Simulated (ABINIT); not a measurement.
Wanted: the native input for an ABINIT 10.8.3 (patched build) run.

- Task: band structure
- Functional: r2SCAN
- Potentials or basis: JTH PAW PBE v2.0
- Cutoff: 653 eV
- k mesh: 8 × 8 × 5
- Occupations: fermi-dirac, width 0.05 eV
- Spin: no spin polarisation
- Fine-grid cutoff: 1251.72 eV

The system is HfSeS.

```
CELL_PARAMETERS angstrom
3.70204 0.00000 0.00000
-1.85102 3.20606 0.00000
0.00000 0.00000 6.28316
ATOMIC_POSITIONS crystal
Hf 0.00000 0.00000 0.98812
Se 0.33333 0.66667 0.24248
S 0.66667 0.33333 0.76939
```

The cell comes from a database or a generator and needn't be the stable form of this composition.

The input as run:

run.abi

```
ndtset 2

pp_dirpath "./"
pseudos "Hf.GGA_PBE-JTH.xml, Se.GGA_PBE-JTH.xml, S.GGA_PBE-JTH.xml"

acell 3.7020407655 3.7020407656 6.2831612907 Angstrom
rprim
     1.0000000000     0.0000000000     0.0000000000
    -0.5000000000     0.8660254038     0.0000000000
     0.0000000000     0.0000000000     1.0000000000
ntypat 3
znucl 72 34 16
natom 3
typat 1 2 3
xred
     0.0000000000     0.0000000000     0.9881210900
     0.3333333333     0.6666666667     0.2424842600
     0.6666666667     0.3333333333     0.7693946500

ecut 24.0
pawecutdg 46.0

ixc -497498
usekden 1
pawxcdev 0

occopt 3
tsmear 0.00183747

nstep 100

iomode 3
prtwf 0
prteig 0
prtebands 0
enunit 1
prtden1 1
prtkden1 1
prtvha1 1
prtvclmb1 1
prtpot1 1

kptopt1 1
ngkpt1 8 8 5
nshiftk1 1
shiftk1 0.0 0.0 0.0
nband1 16
tolvrs1 1.0e-7

iscf2 -2
getden2 1
getkden2 1
nband2 22
nbdbuf2 4
tolwfr2 1.0e-11
kptopt2 -7
ndivsm2 8
prteig2 1
prtvol2 -3
kptbounds2
     0.0000000000     0.0000000000     0.0000000000
     0.5000000000     0.0000000000     0.0000000000
     0.3333333333     0.3333333333     0.0000000000
     0.0000000000     0.0000000000     0.0000000000
     0.0000000000     0.0000000000     0.5000000000
     0.5000000000     0.0000000000     0.5000000000
     0.3333333333     0.3333333333     0.5000000000
     0.0000000000     0.0000000000     0.5000000000
```

Potentials or basis: JTH PAW PBE v2.0.

Launch:

```console
$ abinit run.abi > log 2>&1
```

It gave:

| Item | Value |
| --- | --- |
| Pressure | 0.4 GPa |
| Largest force | 0.049 eV/Å |
| Band gap on the k mesh | 1.15 eV, indirect (least direct gap 1.97 eV) |
| Band gap along the path | 1.13 eV, indirect (least direct gap 1.97 eV) |
| Valence electrons inside the program's atomic spheres | Hf 9.36; Se 4.05; S 3.62 |

Caveat: the PAW data sets were made with another functional, which shifts forces and pressure a little; spin-orbit coupling is left out, which moves the levels of the heavy elements.

Wall time 8.5 min on 1 thread of Arm Neoverse V2 (shared host), peak memory 0.24 GiB.
